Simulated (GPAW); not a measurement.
SiC (Moissanite 3C):

```
Si C
1.0
     3.08157    0.00000    0.00000
     1.54079    2.66872    0.00000
     1.54079    0.88957    2.51609
Si C
1 1
Direct
  0.00000 0.00000 0.00000
  0.75000 0.75000 0.75000
```

Base run:

| Property | Result |
| --- | --- |
| Program | GPAW 26.7.0 |
| Functional | PW91 |
| Potentials or basis | PAW data sets generated in the run's folder for this functional |
| Cutoff | 800 eV |
| Basis | pw |
| k mesh | 10 × 10 × 10 |
| Occupations | fermi-dirac, width 0.05 eV |
| Spin | no spin polarisation |

Its results: band gap on the k mesh 1.39 eV, indirect (least direct gap 4.57 eV); pressure 4.0 GPa.

Problem. After a change of settings the same cell gave: band gap on the k mesh 1.21 eV, indirect (least direct gap 4.43 eV); pressure 2.6 GPa. Which change was it?
A. functional from PW91 to BLYP; band points from 80 to 60
B. functional from PW91 to PBEint
C. functional from PW91 to PBEsol; occupations from fermi-dirac, width 0.05 eV to gaussian, width 0.1 eV
D. functional from PW91 to PBE; band points from 80 to 60

Solution. B.

Not every run made on this cell is shown here.

Time and hardware: 7 timed runs behind this (inputs of 2 atoms) needed 14 to 88 s of wall time each (median 29 s), on one thread of various Arm Neoverse and Intel Xeon processors. For example: PBE band structure, 14 s; BLYP band structure, 39 s. The times give a sense of scale, and aren't a controlled comparison. The hosts were shared with other jobs.
